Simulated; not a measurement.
The system is CaSi2.

```
Ca Si
1.0
     1.91913    1.10801    5.27851
    -1.91913    1.10801    5.27851
     0.00000   -2.21602    5.27851
Ca Si
1 2
Direct
  0.00000 0.00000 0.00000
  0.19684 0.19684 0.19684
  0.80316 0.80316 0.80316
```

The cell is a database's computed one.

```yaml
Program: an electronic-structure code
Task: relaxation of cell and atoms
Functional: RPBE
Dispersion: D4
Potentials_or_basis: built-in PAW
Cutoff: "420 eV (not typed: the program's choice for these potentials)"
k_mesh: 8 × 8 × 8
Occupations: fermi-dirac, width 0.05 eV
Spin: no spin polarisation
```

At the start: volume 22.45 Å³/atom.

Task: Where does the relaxation end?

Result: It ends after 7 steps and the volume is 21.89 Å³/atom (-2.5 %); space group R-3m (No. 166, to 0.05 Å).

The path:
```csv
step,energy change (eV),largest force (eV/Å),volume (Å³)
1,0.0000,0.1179,67.35
2,-0.0077,0.1651,65.25
3,-0.0101,0.0233,65.77
4,-0.0102,0.0080,65.71
5,-0.0101,0.0079,65.71
6,-0.0101,0.0001,65.68
7,-0.0101,0.0001,65.68
```

Final structure:
```yaml
crystal:
  lattice:
    - [1.89940, 1.09662, 5.25517]
    - [-1.89940, 1.09662, 5.25517]
    - [0.00000, -2.19323, 5.25517]
  atoms:
    - { symbol: Ca, position: [0.00000, 0.00000, 0.00000] }
    - { symbol: Si, position: [0.19767, 0.19767, 0.19767] }
    - { symbol: Si, position: [0.80233, 0.80233, 0.80233] }
```

Caveat: the plane-wave basis is chosen anew once the cell has moved, so the energies of steps on either side of that aren't comparable; the PAW data sets come from PBE, with cores solved anew for the run's functional, which leaves a small shift of forces and pressure.

Timing: the RPBE+D4 cell relaxation behind this (3 atoms in its input) took 10 s of wall time on 2 threads of Arm Neoverse V1, with a peak memory of 0.36 GiB. Command: `dft run input.yaml --threads 2 --pin off --max-ram 5632MiB --backend cpu --events-out ev --progress --plain --runs-dir out`. The host was shared, and the program was a development build.
